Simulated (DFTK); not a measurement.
# KNbO3 (P4mm) in DFTK: reference runs

How does KNbO3 come out in PBE? The cell is run as given.

Everything below comes from runs of DFTK 0.8.2. Logs are shortened: lines on timing, memory, paths and dates and some standing lists are left out, and cuts for length are marked.

## Step 1: The crystal as given

The structure is tetragonal, space group P4mm (No. 99). The conventional cell has a = 3.996 Å, b = 3.996 Å, c = 4.063 Å, α = 90.00°, β = 90.00°, γ = 90.00°. Around Nb (site symmetry 4mm) lie 5 O at 1.85 to 2.00 Å. Around K (site symmetry 4mm) lie 12 O at 2.79 to 2.91 Å. O (site symmetry 2mm) is surrounded by 2 Nb at 2.00 Å. O (site symmetry 4mm) is surrounded by 1 Nb at 1.85 Å.

Measurements of this composition are mostly on another form, of space group No. 38.

## Step 2: Single point, PBE

run.jl

```julia
using DFTK
using PseudoPotentialData
using Unitful, UnitfulAtomic
using LinearAlgebra, Printf
include("save.jl")
disable_threading()

# lattice vectors are the columns
lattice = austrip(1u"Å") * [         3.996            0.0            0.0;
                      0.0          3.996            0.0;
                      0.0            0.0          4.063]
symbols   = [:Nb, :K, :O, :O, :O]
positions = [[0.5, 0.5, 0.5],
             [0.0, 0.0, 0.018],
             [0.0, 0.5, 0.54],
             [0.5, 0.0, 0.54],
             [0.5, 0.5, 0.044]]
pseudopotentials = PseudoFamily("dojo.nc.sr.pbe.v0_4_1.standard.upf")
elements = Dict(s => ElementPsp(s, pseudopotentials) for s in unique(symbols))
atoms    = [elements[s] for s in symbols]

build_model(lattice, positions; symmetries=true) =
    model_DFT(lattice, atoms, positions;
              functionals=PBE(),
              temperature=austrip(0.05u"eV"),
              smearing=Smearing.FermiDirac(),
              symmetries)
Ecut  = 42.0  # hartree
kgrid = [7, 7, 7]
tol   = 1e-6
to_GPa = ustrip(uconvert(u"GPa", 1u"hartree/bohr^3"))

model = build_model(lattice, positions)
basis = PlaneWaveBasis(model; Ecut, kgrid)
display(basis)
scfres = self_consistent_field(basis;
                               tol,
                               nbandsalg=AdaptiveBands(model; n_bands_converge=25))
display(scfres.energies)
@printf "Fermi level: %.6f eV\n" ustrip(auconvert(u"eV", something(scfres.εF, NaN)))
forces = compute_forces_cart(scfres)
println("Forces (eV/Å)")
for (s, f) in zip(symbols, forces)
    @printf "%-3s %12.6f %12.6f %12.6f\n" s ustrip.(auconvert.(u"eV/Å", f))...
end
stress = compute_stresses_cart(scfres)
println("Stress (GPa)")
display(round.(stress * to_GPa; digits=4))
println("Levels at the first k-point (eV): ", round.(ustrip.(auconvert.(u"eV", scfres.eigenvalues[1][1:scfres.n_bands_converge])); digits=4))
save_scf!(scfres; forces, stress)
```

Potentials or basis: dojo.nc.sr.pbe.v0_4_1.standard.upf (PBE).

Started as:

```console
julia --threads=1 run.jl  # save.jl only writes the numbers to a file and isn't shown; printed stress counts tension as positive; times include loading and compiling
```

Standard output:

```text
PlaneWaveBasis discretization:

    Ecut                 : 42.0 Ha
    fft_size             : (48, 48, 48), 110592 total points
    kgrid                : MonkhorstPack([7, 7, 7])
    num.   red. kpoints  : 343
    num. irred. kpoints  : 70

    Discretized Model(gga_x_pbe+gga_c_pbe, 3D):
        lattice (in Bohr)    : [7.55135   , 0         , 0         ]
                               [0         , 7.55135   , 0         ]
                               [0         , 0         , 7.67796   ]
        unit cell volume     : 437.82 Bohr³

        atoms                : KNbO₃
        pseudopot. family    : PseudoFamily("dojo.nc.sr.pbe.v0_4_1.standard.upf")

        num. electrons       : 40
        spin polarization    : none
        temperature          : 0.0018375 Ha
        smearing             : DFTK.Smearing.FermiDirac()

        terms                : Kinetic()
                               AtomicLocal()
                               AtomicNonlocal()
                               Ewald(nothing)
                               PspCorrection()
                               Hartree()
                               Xc(gga_x_pbe, gga_c_pbe)
                               Entropy()
n     Energy            log10(ΔE)   log10(Δρ)   Diag   Δtime
---   ---------------   ---------   ---------   ----   ------
  1   -141.5358686494                   -0.21    5.7    31.0s
  2   -140.5648227009   +   -0.01       -0.06    5.8    25.6s
  3   -141.9341678761        0.14       -0.41    5.4    25.8s
  4   -142.1259528272       -0.72       -0.69    3.7    20.1s
  5   -142.1669350047       -1.39       -1.01    3.2    17.7s
  6   -142.1776393764       -1.97       -1.70    2.4    15.6s
  7   -142.1779515436       -3.51       -1.99    1.1    12.2s
  8   -142.1780657684       -3.94       -2.56    3.1    15.8s
  9   -142.1780754333       -5.01       -3.29    3.5    15.5s
 10   -142.1780757694       -6.47       -3.33    5.3    19.6s
 11   -142.1780760211       -6.60       -4.04    1.5    12.8s
 12   -142.1780760366       -7.81       -4.80    4.2    18.9s
 13   -142.1780760372       -9.26       -5.01    5.6    20.6s
 14   -142.1780760372      -10.07       -5.54    1.9    12.8s
 15   -142.1780760372      -11.05       -6.26    4.3    18.0s
Energy breakdown (in Ha):
    Kinetic             61.4311812
    AtomicLocal         -106.2111522
    AtomicNonlocal      4.4066813
    Ewald               -102.7194498
    PspCorrection       3.9025805
    Hartree             29.0554467
    Xc                  -32.0433638
    Entropy             -0.0000000

    total               -142.178076037243
Fermi level: 6.510778 eV
Forces (eV/Å)
Nb      0.000000     0.000000     0.168223
K       0.000000     0.000000    -0.026021
O      -0.000000    -0.000000    -0.016453
O      -0.000000    -0.000000    -0.016453
O       0.000000     0.000000    -0.109094
Stress (GPa)
3×3 StaticArraysCore.SMatrix{3, 3, Float64, 9} with indices SOneTo(3)×SOneTo(3):
 -2.1017   0.0      0.0
  0.0     -2.1017   0.0
  0.0      0.0     -4.781
Levels at the first k-point (eV): [-49.1122, -25.3192, -25.1872, -25.1872, -21.6774, -11.3867, -10.9542, -10.9158, -5.2161, -5.2141, -5.2141, 3.4521, 3.4696, 3.4696, 4.1486, 4.1486, 4.5927, 4.6921, 4.9129, 4.9129, 7.35, 8.0048, 8.0048, 11.2311, 11.3641]
```

Wall time 7.9 min (1 thread of AMD EPYC 9R14 (Zen 4), shared host); peak memory 3.9 GiB.

What came out:

```
Free energy            : -3868.8625 eV
Pressure               : 3.0 GPa
Largest force          : 0.168 eV/Å
Band gap on the k mesh : 1.68 eV, indirect (least direct gap 2.44 eV)
```

Forces on the atoms (eV/Å):
```
Nb   0.000  0.000  0.168
K    0.000  0.000 -0.026
O    0.000  0.000 -0.016
O    0.000  0.000 -0.016
O    0.000  0.000 -0.109
```

Caveat: an odd mesh through Γ misses points on the zone boundary, where band edges often lie.
